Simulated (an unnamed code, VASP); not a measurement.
# InP: VASP beside the unnamed code

```
CELL_PARAMETERS angstrom
4.24986 0.00000 0.00000
-2.12493 3.68049 0.00000
0.00000 0.00000 6.97414
ATOMIC_POSITIONS crystal
In 0.33333 0.66667 0.00020
In 0.66667 0.33333 0.50020
P 0.33333 0.66667 0.37480
P 0.66667 0.33333 0.87480
```

Change from the starting cell: volume scaled by 1.06.

Alike in both runs: task single point; functional PBEsol; k mesh 7 × 7 × 4; occupations fermi-dirac, width 0.05 eV; no spin polarisation.

|  | VASP | unnamed code |
| --- | --- | --- |
| version | VASP 6.6.1 | unnamed code |
| potentials or method | VASP PAW PBE potentials, release 64 (In_d, P) | unnamed-code PAW |
| plane-wave cutoff (eV) | 520 | 420 |
| valence electrons in the cell | 36 | 36 |

|  | VASP | unnamed code | unnamed code less VASP |
| --- | --- | --- | --- |
| gap on the k mesh at the Fermi level (eV) | 0.24 | 0.24 | +0.002 |
| least direct gap on the mesh (eV) | 0.24 | 0.24 | +0.002 |
| pressure (GPa) | -4.1 | -4.1 | 0.00 |
| rms of the force components (eV/Å) | 0.008 | 0.008 | -0.0001 |

Atom by atom the forces differ by 0.000 eV/Å (rms over components).

Caveats: spin-orbit coupling is left out, which moves the levels of the heavy elements; the PAW data sets were made with another functional, which shifts forces and pressure a little (VASP); odd divisions of the mesh miss points on the zone boundary, where band edges often lie, so the gap on the mesh can be too wide (unnamed code); the PAW data sets come from PBE, with cores solved anew for the run's functional, which leaves a small shift of forces and pressure (unnamed code).

How long it took:

|  | VASP | unnamed code |
| --- | --- | --- |
| wall time | not given | 2.4 s |
| run on | 1 core | 2 threads |
| processor | Intel Xeon Platinum 8375C (Ice Lake) | Arm Neoverse V2 |
| launch command | `mpirun -np 1 vasp_std > vasp.out` | `dft run input.yaml --threads 2 --pin off --max-ram 5120MiB --backend cpu --events-out ev --progress --plain --runs-dir out` |

Each run was timed once on a shared host, so it is rough. A time includes anything else that the run computed. The unnamed code was a development build.
